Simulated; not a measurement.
Al2O3:

```
Al O
1.0
     2.88432    0.00000    0.00000
    -1.44216    2.49790    0.00000
     0.00000    0.00000    9.33675
Al O
2 3
Direct
  0.00000 0.00000 0.85001
  0.00000 0.00000 0.14999
  0.33333 0.66667 0.77768
  0.66667 0.33333 0.00000
  0.33333 0.66667 0.22232
```

Measurements of this composition are mostly on another form, of space group No. 167.

Base run:

```yaml
Program: an electronic-structure code
Functional: r2SCAN
Potentials_or_basis: all-electron LAPW, scalar-relativistic
Cutoff: 406 eV
Density_cutoff: 1623 eV
Basis_error_allowed: 0.002 eV/atom
k_mesh: 11 × 11 × 3
Occupations: fermi-dirac, width 0.05 eV
Spin: no spin polarisation
```

Its results: band gap on the k mesh 5.65 eV, indirect (least direct gap 5.88 eV); pressure -4.5 GPa; largest force 0.377 eV/Å.

The run is repeated on the same cell with these changes: functional from r2SCAN to PBEsol. What comes out?

Band gap on the k mesh 4.77 eV, indirect (least direct gap 5.01 eV); pressure -2.9 GPa; largest force 0.141 eV/Å.

r2SCAN gives the wider gap, since meta-GGAs in the generalised Kohn-Sham scheme recover part of the derivative discontinuity.

Not every run made on this cell is shown here.

Wall-clock times with 5 atoms in the input: PBEsol band structure, 29 s; r2SCAN band structure, 33 s. They ran on 4 threads of Intel Xeon at 2.5 GHz (Skylake/Cascade Lake). Each time covers all that its run computed. The hosts were shared, so the times are rough. The program was a development build.
